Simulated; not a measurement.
Run on MnRh (P4/mmm) — spiral at q = 0

All numbers below come from DFT, LDA, all-electron LAPW, scalar-relativistic.

Command: `dft run input.yaml --threads 2 --pin off --max-ram 4096MiB --backend cpu --events-out ev --progress --plain --runs-dir out`

```yaml
crystal:
  lattice:
    - [2.7789296501, 0.0, 0.0]
    - [0.0, 2.7789296501, 0.0]
    - [0.0, 0.0, 3.56]
  atoms:
    - { symbol: Mn, position: [0.0, 0.0, 0.0], spin: 3.0, spin_axis: [1.0, 0.0, 0.0] }
    - { symbol: Rh, position: [0.5, 0.5, 0.5] }
magnetization:
  noncollinear: true
  spin_spiral: { q: [0.0, 0.0, 0.0] }
kpoints:
  mp_grid: { grid: [10, 10, 8] }
scf:
  occupations: { method: fermi_dirac, width: 0.05 }
  lower_state_search: "off"
hamiltonian:
  xc: lda
  pseudopotentials: { kind: all_electron, lapw: { basis_error: 0.001 } }
output:
  eigenvalues: false
```

The program prints:

```
settings of this run that can trade accuracy for cost: output.eigenvalues: false. Do not mix this run's numbers with those of runs without the same settings; the input reference describes each key
LAPW: plane waves up to 8.469 Å⁻¹, error target 1.0e-3 eV per atom; small_component_spin mean_spin; Mn in spheres of 1.300 Å, 15 of its electrons in bands, Dirac shells []; Rh in spheres of 1.352 Å, 27 of its electrons in bands, Dirac shells [] (how accurate: hamiltonian.pseudopotentials.lapw.basis_error, Limitations)
Engine: dft
Pseudopotentials: kind: all_electron
Pseudopotential: Mn, LAPW, valence charge 15, lapw/all_electron/scalar/gaussian/Mn, Koelling and Harmon's equation, gaussian nucleus
Pseudopotential: Rh, LAPW, valence charge 27, lapw/all_electron/scalar/gaussian/Rh, Koelling and Harmon's equation, gaussian nucleus
Functional definition: SPW92
  exchange = slater_x
  correlation = pw_c
Crystal: 2 atoms, lattice volume = 27.492 Å³
Basis set: ecut = 273.2565401773503 eV, 285 PW (Γ), exchange–correlation at level 2
Bands: 52, of which v1, the nominal top of the filled ones, is band 42 counted from 1 (41 counted from 0)
Symmetry: 16 space group operations
k-points: 105 of 800
Spin spiral: q = (0, 0, 0) of the reciprocal vectors; moments are told in the frame that turns with it, a site's in that at the site
Non-local potential: Mn, projectors of the file, none
Non-local potential: Rh, projectors of the file, none
Initial density: superposition of atomic densities (chi_scale 0.1, normalization cell)
Starting moments: Σ|m| = 3 μB on 1 of 2 sites
Initial wavefunctions: plane waves of lowest kinetic energy (no species holds an atomic orbital)
Functional: x = slater, c = lda
iter 1 solved again at ethr=2.00e-2 eV; its pass at ethr=1.00e-1 eV (dr2=8.39e0 eV) is discarded
SCF iter   1: F=—  HF=-161535.440370 eV  |F-HF|=—  |Δ(HF+E_count)|=         —  Δρ=1.26e-1  dr2=8.39e0  dr2_m=1.10e-1  ethr=2.00e-2  |M|=2.13e0 ∫|m|=2.37e0 μB  β_m=0.30  ⟨swp⟩=2.0  Hψ=35426  notcnv=0
preconditioner: auto → Kerker (q_TF=auto, 2.928 Å⁻¹)  [metal: Δε(μ)=0.011 eV  Ē_g=6.147 eV  σ=0.050 eV  W_gap=0.06  n_scr=14 (ndim 8)  ℏωp=28.3 eV  f_vac=0.000  D(μ)=2.71/eV (n_scr^D=36)]
spin=Noncollinear: Kerker preconditioning applied to the charge; magnetization (m_x, m_y, m_z) channels mix plain (no charge-response kernel on spin).
SCF iter   2: F=—  HF=-161538.874635 eV  |F-HF|=—  |Δ(HF+E_count)|=    3.43e0  Δρ=1.57e-1  dr2=1.28e1  dr2_m=8.51e-2  ethr=2.00e-2  |M|=2.29e0 ∫|m|=2.30e0 μB  β_m=0.30  ⟨swp⟩=2.1  Hψ=15866  notcnv=0
iter 3 solved again at ethr=5.49e-5 eV; its pass at ethr=2.00e-2 eV (dr2=2.31e-2 eV) is discarded
SCF iter   3: F=—  HF=-161533.542405 eV  |F-HF|=—  |Δ(HF+E_count)|=    5.33e0  Δρ=1.10e-2  dr2=2.30e-2  dr2_m=2.79e-3  ethr=5.49e-5  |M|=2.57e0 ∫|m|=2.68e0 μB  β_m=1.00  ⟨swp⟩=2.1  Hψ=27724  notcnv=0
SCF iter   4: F=—  HF=-161533.549411 eV  |F-HF|=—  |Δ(HF+E_count)|=         —  Δρ=1.10e-2  dr2=6.32e-2  dr2_m=3.22e-3  ethr=5.48e-5  |M|=2.65e0 ∫|m|=2.81e0 μB  β_m=1.00  ⟨swp⟩=2.2  Hψ=16268  notcnv=0
the basis was enlarged: its passes take 7.9 MiB over the memory plan, 2 of 2 planned eigensolver slots
SCF iter   5: F=—  HF=-161533.603715 eV  |F-HF|=—  |Δ(HF+E_count)|=   5.43e-2  Δρ=2.06e-2  dr2=2.18e-1  dr2_m=6.15e-3  ethr=5.48e-5  |M|=2.87e0 ∫|m|=2.97e0 μB  β_m=1.00  ⟨swp⟩=2.4  Hψ=16873  notcnv=0
[...]
spin-set hold released at iteration 8 (site moments contracting): the magnetisation degrees of freedom join the quasi-Newton model from the next iteration; the mixer history was flushed
SCF iter   9: F=—  HF=-161533.562970 eV  |F-HF|=—  |Δ(HF+E_count)|=   3.07e-4  Δρ=2.03e-3  dr2=3.78e-4  dr2_m=2.59e-4  ethr=1.69e-6  |M|=3.06e0 ∫|m|=3.18e0 μB  β_m=0.59  ⟨swp⟩=2.0  Hψ=15995  notcnv=0
SCF iter  10: F=—  HF=-161533.566892 eV  |F-HF|=—  |Δ(HF+E_count)|=   3.92e-3  Δρ=5.54e-3  dr2=1.70e-2  dr2_m=4.80e-4  ethr=9.01e-7  |M|=3.11e0 ∫|m|=3.21e0 μB  β_m=0.14  ⟨swp⟩=3.0  Hψ=16506  notcnv=0  recentre
SCF iter  11: F=—  HF=-161533.563122 eV  |F-HF|=—  |Δ(HF+E_count)|=   3.77e-3  Δρ=1.76e-3  dr2=8.04e-5  dr2_m=1.96e-4  ethr=9.01e-7  |M|=3.08e0 ∫|m|=3.20e0 μB  β_m=0.18  ⟨swp⟩=3.0  Hψ=16389  notcnv=0
SCF iter  12: F=—  HF=-161533.563508 eV  |F-HF|=—  |Δ(HF+E_count)|=   3.85e-4  Δρ=6.69e-4  dr2=6.19e-5  dr2_m=2.82e-5  ethr=1.91e-7  |M|=3.10e0 ∫|m|=3.22e0 μB  β_m=0.25  ⟨swp⟩=2.9  Hψ=16180  notcnv=0
SCF iter  13: F=—  HF=-161533.563521 eV  |F-HF|=—  |Δ(HF+E_count)|=   1.33e-5  Δρ=2.23e-4  dr2=2.40e-5  dr2_m=1.93e-7  ethr=1.47e-7  |M|=3.12e0 ∫|m|=3.24e0 μB  β_m=0.44  ⟨swp⟩=2.5  Hψ=16059  notcnv=0
SCF iter  14: F=—  HF=-161533.563521 eV  |F-HF|=—  |Δ(HF+E_count)|=   9.67e-8  Δρ=1.96e-4  dr2=2.31e-5  dr2_m=1.19e-7  ethr=5.71e-8  |M|=3.12e0 ∫|m|=3.23e0 μB  β_m=0.54  ⟨swp⟩=2.0  Hψ=15997  notcnv=0
SCF iter  15: F=—  HF=-161533.563519 eV  |F-HF|=—  |Δ(HF+E_count)|=   1.80e-6  Δρ=6.86e-5  dr2=2.85e-6  dr2_m=2.10e-9  ethr=5.50e-8  |M|=3.12e0 ∫|m|=3.23e0 μB  β_m=0.68  ⟨swp⟩=2.0  Hψ=15996  notcnv=0
SCF iter  16: F=—  HF=-161533.563519 eV  |F-HF|=—  |Δ(HF+E_count)|=   2.09e-7  Δρ=2.32e-5  dr2=3.57e-7  dr2_m=9.26e-10  ethr=6.78e-9  |M|=3.12e0 ∫|m|=3.23e0 μB  β_m=0.73  ⟨swp⟩=2.0  Hψ=15996  notcnv=0
SCF iter  17: F=-161533.563519 eV  HF=-161533.563519 eV  |F-HF|=1.25e-8  |Δ(HF+E_count)|=   3.42e-8  Δρ=4.54e-6  dr2=4.00e-9  dr2_m=1.30e-9  ethr=8.50e-10  |M|=3.12e0 ∫|m|=3.23e0 μB  ⟨swp⟩=2.0  Hψ=15996  notcnv=0
SCF 1 converged in 17 iterations: F = -161533.563519 eV  dr2 = 4.00e-9
SCF converged after 17 iterations
Magnetization: |M| = 3.1186 μB,  M = (+3.1186, -0.0000, +0.0000) μB
Absolute magnetization: 3.2336 μB (∫|m|)
  site 0: m = (+3.0398, +0.0000, +0.0000) μB, |m| = 3.0398 μB  (R = 1.30 Å)
  site 1: m = (+0.0425, -0.0000, +0.0000) μB, |m| = 0.0425 μB  (R = 1.35 Å)
Free energy (F): -161533.563519 eV
Harris-Foulkes:  -161533.563519 eV  (|F-HF|=1.25e-8)
Internal energy: -161533.540613 eV  (E = F + TS)
E sigma→0 (E₀):  -161533.552066 eV
Entropy (-TS):   -0.022906 eV (-11.453 meV/atom)
Fermi energy:    19.793578 eV
--- Per-component energies (eV) ---
  E_band       = -3055.122440
  E_kinetic    = 167299.324780
  E_xc         = -5019.039874
  E_electrostatic = -323813.825519  (all electrons and nuclei)
  E_smearing   = -0.022906  (= −TS)
  E_closure    = 0.000000  (closes the sum)
  E_atoms      = -161514.596644  (free atoms, spherical and without spin; not in F)
  Σ components = -161533.563519   (vs F -161533.563519, Δ=0.00e0)
  Basis errors (estimates in eV, not in F): energy 2.5e-4 per atom: plane waves 2.0e-4 (1.0e-4 summed), levels above the bands 4.1e-65, relativity 4.1e-9, radial functions 4.4e-5, core shells 2.7e-7; eigenvalues (radial functions only) 2.2e-6; not estimated: angular momenta, meshes, grids; target (lapw.basis_error) 1.0e-3; muffin-tin radii Mn 1.300 Å, Rh 1.352 Å
settings of this run that can trade accuracy for cost: output.eigenvalues: false. Do not mix this run's numbers with those of runs without the same settings; the input reference describes each key
```

Site moments (μB): Mn1 3.04, Rh2 0.04. Cell moment 3.12 μB in the turning frame.

The runs typed with the search for lower states off end where their start leads. The magnetic state is the one that this cell and start allow. It needn't be the compound's measured order, which may need a larger cell or be absent.

It took 3.1 min on 2 threads of Arm Neoverse V2 (shared host), peak memory 0.98 GiB.
